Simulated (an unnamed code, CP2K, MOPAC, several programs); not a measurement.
Energy against volume for BaPbO₃ (started from an entry of an open crystallographic database), at fixed shape and fractional coordinates, computed by several methods (PBE and r2SCAN, where shown, with plane waves in the unnamed code); the cell shown is that of r2SCAN. With free coordinates or axes held, a curve is too stiff, and on another method's shape its minimum isn't the method's own volume. Space group Imma (No. 74), orthorhombic; a = 6.046 Å, b = 8.536 Å, c = 6.118 Å in the conventional setting, 15.79 Å³ an atom. Ba has 7 O at 2.69–3.05 Å; Pb has 6 O at 2.17 Å; O has 2 Pb at 2.17 Å and 2 Ba at 2.81 Å; O has 2 Pb at 2.17 Å and 3 Ba at 2.69–3.05 Å. The values are computed, spin-unpolarised, and not measurements. Energies count from each curve's lowest point; fits are third-order Birch-Murnaghan.

```
CELL_PARAMETERS angstrom
-3.02306 4.26788 3.05892
3.02306 -4.26788 3.05892
3.02306 4.26788 -3.05892
ATOMIC_POSITIONS crystal
Ba 0.24531 0.99531 0.25000
Ba 0.75469 0.00469 0.75000
Pb 0.50000 0.50000 0.00000
Pb 0.00000 0.50000 0.50000
O 0.21394 0.50000 0.21394
O 0.78606 0.00000 0.28606
O 0.78606 0.50000 0.78606
O 0.21394 0.00000 0.71394
O 0.68517 0.43517 0.25000
O 0.31483 0.56483 0.75000
```

light PBE (260 eV, its own mesh), on the shape of the cell shown:
```csv
V (Å³/atom),E (meV/atom)
14.524,86.07
15.155,31.85
15.787,28.31
16.418,31.59
17.049,0.00
17.681,20.95
```
The points scatter about a smooth fit, as a low cutoff and a light mesh can make them, so no fit is quoted.

Problem. PBE, on the shape of its own relaxed cell, gives
```tsv
V (Å³/atom)	E (meV/atom)
15.421	20.88
15.913	4.98
16.406	0.00
16.898	4.19
17.390	15.99
```
What equilibrium volume and bulk modulus follow?

Solution. V₀ = 16.41 Å³ an atom and B₀ = 99 GPa.

r2SCAN, on the shape of its own relaxed cell:
```
V (Å³/atom)  E (meV/atom)
     14.839         23.85
     15.313          5.61
     15.787          0.00
     16.260          4.92
     16.734         18.64
```
V₀ = 15.79 Å³ an atom and B₀ = 118 GPa.

PM7 (MOPAC), on the shape of the cell shown, as a cluster of 80 atoms at the zone centre:
```tsv
V (Å³/atom)	E (meV/atom)
13.892	0.00
14.839	69.10
15.787	207.17
16.734	367.52
17.681	513.41
```
The lowest point is an end point, so the minimum isn't bracketed.

Problem. PBE/DZVP (CP2K), on the shape of the cell shown, gives
```tsv
V (Å³/atom)	E (meV/atom)
13.892	187.46
14.839	71.80
15.787	15.00
16.734	0.00
17.681	15.25
```
What equilibrium volume and bulk modulus follow?

Solution. V₀ = 16.68 Å³ an atom and B₀ = 91 GPa.

Wall times, where recorded: PBE single point in the unnamed code (11 runs, 10 atoms), 1.3 to 14 s each on 2 threads; r2SCAN single point in the unnamed code (5 runs, 10 atoms), 27 to 29 s each on 2 threads. They ran on Arm Neoverse V1. The hosts were shared, so the times are rough. The unnamed code was a development build.
